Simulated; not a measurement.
What moves the field gradients of Li6WO6?

Cell of run 1: a Materials Project structure (computed, not necessarily an observed phase), atoms as given.

```cif
data_Li6WO6
_symmetry_space_group_name_H-M 'R-3:H'
_symmetry_Int_Tables_number 148
_cell_length_a 5.6775
_cell_length_b 5.6775
_cell_length_c 13.5450
_cell_angle_alpha 90.000
_cell_angle_beta 90.000
_cell_angle_gamma 120.000
loop_
_atom_site_label
_atom_site_type_symbol
_atom_site_symmetry_multiplicity
_atom_site_Wyckoff_symbol
_atom_site_fract_x
_atom_site_fract_y
_atom_site_fract_z
Li Li 18 f 0.3541 0.0722 0.5611
W W 3 a 0.0000 0.0000 0.0000
O O 18 f 0.3806 0.0645 0.4157
```

One atom of each set is listed; the run and its k-mesh use a cell of 13 atoms with edges of 5.58, 5.58, 5.58 Å.

Relaxed positions (PBE, cell held):

Li (0.3529, 0.0713, 0.5616)
W (0.0000, 0.0000, 0.0000)
O (0.3797, 0.0632, 0.4155)

All runs are DFT with the program (plane waves and PAW, scalar-relativistic unless spin–orbit coupling is named, Γ-centred meshes, Fermi–Dirac smearing where given) in this cell.

Run 1: PBE, atoms as given; 420 eV, 5×5×5 k-points, smearing 0.02 eV.
Run 2: PBE, atoms relaxed; 420 eV, 5×5×5 k-points, smearing 0.02 eV.
Run 3: r2SCAN, at the relaxed atoms; 500 eV, 5×5×5 k-points, smearing 0.02 eV.
Run 4: PBE with spin–orbit coupling, at the relaxed atoms; 420 eV, 5×5×5 k-points, smearing 0.02 eV.
Run 5: PBE, gradients read without the response of the cores, at the relaxed atoms; 420 eV, 5×5×5 k-points, smearing 0.02 eV.

(1) What does each run give, and what moves the gradients most?

Results:

(1) 

| run | Li V_zz (η) | W V_zz (η) | O V_zz (η) |
| --- | --- | --- | --- |
| 1 | -0.19 (0.55) | 0.69 (0.00) | -1.14 (0.52) |
| 2 | -0.19 (0.52) | 1.68 (0.00) | -1.12 (0.62) |
| 3 | -0.19 (0.48) | 1.47 (0.00) | -1.22 (0.79) |
| 4 | -0.19 (0.52) | 1.71 (0.00) | -1.15 (0.67) |
| 5 | -0.19 (0.52) | 1.55 (0.00) | -1.17 (0.65) |

V_zz in 10²¹ V/m². Against run 1, the gradient tensors on these sites move by at most 0.98 in run 2 (W), 0.78 in run 3 (W), 1.02 in run 4 (W), 0.86 in run 5 (W). Taken one at a time, the positions of the atoms (as given or relaxed) move the tensors on these sites by up to 0.98 (largest principal value of the change, on W), the functional (r2SCAN with its higher cutoff) by 0.21 (W), the response of the cores by 0.12 (W), spin–orbit coupling by 0.05 (O).

With these PAW files V_zz is typically within 2 to 3 % of all-electron values, but misses above 10 % occur on Li. In run 3 the atoms aren't at the calculated equilibrium (largest force 0.37 eV/Å).

Run times: 5 timed runs behind this (inputs of 13 atoms) took 11 to 86 s of wall time each (median 21 s), on one thread of Arm Neoverse V2. Launch command: `dft run input.yaml --threads 1 --pin off --max-ram 2560MiB --backend cpu --events-out ev --progress --plain --runs-dir out`. The hosts were shared, so the times are rough. The program was a development build.
